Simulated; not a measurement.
Take a crystal in which Zr has been replaced by Ti on all its sites, with the cell rescaled by a rough guess (in some cases also distorted within its space group) and nothing relaxed:

```
Ti H
1.0
     0.00000    2.23274    2.23274
     2.23274    0.00000    2.23274
     2.23274    2.23274    0.00000
Ti H
1 2
Direct
  0.00000 0.00000 0.00000
  0.75000 0.75000 0.75000
  0.25000 0.25000 0.25000
```

Method: DFT PBE, scalar-relativistic, plane waves, PAW.

Settings: cutoff 420 eV, Γ-centred mesh 16×16×16 on the computed 3-atom cell, Gaussian smearing of 0.10 eV; no spin polarisation.

**Question.** What pressure does the cell carry?

**Answer.** The pressure is -3.8 GPa (positive in compression), so the cell would contract.

**Question.** Is it a metal on this mesh?

**Answer.** Yes, a band crosses the Fermi level.

**Question.** What is its energy against the elements in their standard states?

**Answer.** -0.490 eV/atom at this unrelaxed geometry, with the elements in the same functional.

Cost: 3 timed runs behind this (inputs of 2 to 3 atoms) needed 4.1 to 7.1 s of wall time each, on 1 to 4 threads (processor not recorded). Among them: PBE single point, 7.1 s on one thread. The program was a development build.
